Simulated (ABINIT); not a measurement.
FeCu:

```
Cu Fe
1.0
     1.43827   -1.98793    0.00000
     1.43827    1.98793    0.00000
     0.00000    0.00000    4.13814
Cu Fe
1 1
Direct
  0.50000 0.50000 0.50000
  0.00000 0.00000 0.00000
```

The cell comes from a database or a generator and needn't be the stable form of this composition.

* Program: ABINIT 10.8.3 (patched build)
* Task: relaxation of cell and atoms
* Functional: revPBE
* Potentials or basis: unnamed-code PAW PBE default generated set, frozen core
* Cutoff: 419 eV
* k mesh: 8 × 8 × 5
* Occupations: fermi-dirac, width 0.05 eV
* Spin: collinear spin, ferromagnetic start
* Starting moments: [0.6, 3.0] μB

At the start: pressure 5.3 GPa; volume 11.83 Å³/atom.

Task: How do energy, volume and symmetry change on relaxing?

Result: Over 16 steps the energy falls by 6.8 meV/atom and the volume is 12.25 Å³/atom (+3.5 %); space group Cmmm (No. 65, to 0.05 Å); moment 2.62 μB per cell.

The path:
```csv
step,energy change (eV),largest force (eV/Å),pressure (GPa),volume (Å³)
1,0.0000,0.0000,5.26,23.66
2,-0.0094,0.0000,2.65,24.05
3,-0.0130,0.0000,0.19,24.45
4,-0.0130,0.0000,0.00,24.49
5,-0.0130,0.0000,-0.05,24.50
6,-0.0130,0.0000,-0.06,24.50
7,-0.0131,0.0000,-0.03,24.50
8,-0.0131,0.0000,0.02,24.49
9,-0.0131,0.0000,0.11,24.47
10,-0.0132,0.0000,0.32,24.44
11,-0.0132,0.0000,0.47,24.42
12,-0.0134,0.0000,0.40,24.43
13,-0.0135,0.0000,-0.02,24.50
14,-0.0135,0.0000,0.01,24.49
15,-0.0135,0.0000,0.00,24.49
16,-0.0135,0.0000,0.00,24.49
```

Final structure:
```xyz
2
Lattice="1.4277 -2.0285 0.0000 1.4277 2.0285 0.0000 0.0000 0.0000 4.2289" Properties=species:S:1:pos:R:3 pbc="T T T"
Cu    1.4277    0.0000    2.1144
Fe    0.0000    0.0000    0.0000
```

Caveat: small starting moments can end in a higher magnetic state in this program; the PAW data sets were made with another functional, which shifts forces and pressure a little; the atomic spheres overlap.

A run of the revPBE cell relaxation behind this (2 atoms in its input) took 15 min of wall time on one thread of AMD EPYC 9R45 (Zen 5). Command: `abinit run.abi > log 2>&1`. The host was shared, so the time is rough.
